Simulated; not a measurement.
TaF3:

```
Ta F
1.0
     3.90120    0.00000    0.00000
     0.00000    3.90120    0.00000
     0.00000    0.00000    3.90120
Ta F
1 3
Cartesian
  0.0000 0.0000 0.0000
  0.0000 0.0000 1.9506
  0.0000 1.9506 0.0000
  1.9506 0.0000 0.0000
```

```yaml
Program: an electronic-structure code
Task: single point
Functional: PBEsol
Potentials_or_basis: built-in PAW
Cutoff: "420 eV (not typed: the program's choice for these potentials)"
k_mesh: 7 × 7 × 7
Occupations: fermi-dirac, width 0.05 eV
Spin: no spin polarisation
```

On this cell: pressure 20.6 GPa; largest force zero by symmetry; band gap on the k mesh none (metal or under the smearing width).

The same run follows on a disturbed copy (atoms moved at random, drawn with an rms of 0.05 Å):

```
CELL_PARAMETERS angstrom
3.90120 0.00000 0.00000
0.00000 3.90120 0.00000
0.00000 0.00000 3.90120
ATOMIC_POSITIONS crystal
Ta 0.98840 0.99287 0.99852
F 0.99815 0.98916 0.50636
F 0.99607 0.50675 0.00910
F 0.49141 0.98483 0.00771
```

Q: What changes?

A: The energy (extrapolated to zero smearing) moves by +19.9 meV/atom; pressure 21.1 GPa; largest force 2.202 eV/Å; band gap on the k mesh none (metal or under the smearing width).

Forces in eV/Å, atoms in the order of the input:
```
Ta   0.599  1.702  1.263
F   -0.121  0.068 -1.026
F   -0.097 -1.887 -0.124
F   -0.381  0.117 -0.113
```

Stress tensor (GPa, compression positive):
```
20.68 -0.06 -0.20
-0.06 21.72 -0.13
-0.20 -0.13 20.98
```

Caveats: the PAW data sets come from PBE, with cores solved anew for the run's functional, which leaves a small shift of forces and pressure; so large a pressure means that the cell lies far from this level's equilibrium, or that cutoff or potentials fall short (some runs).

Cost: of two timed runs behind this (PBEsol single point; inputs of 4 atoms), the shorter took 1.7 s of wall time and the longer 17 s, on one thread of Intel Xeon at 2.3 GHz. Launch command: `dft run input.yaml --threads 1 --pin off --max-ram 3584MiB --backend cpu --events-out ev --progress --plain --runs-dir out`. The hosts were shared with other jobs. The program was a development build.
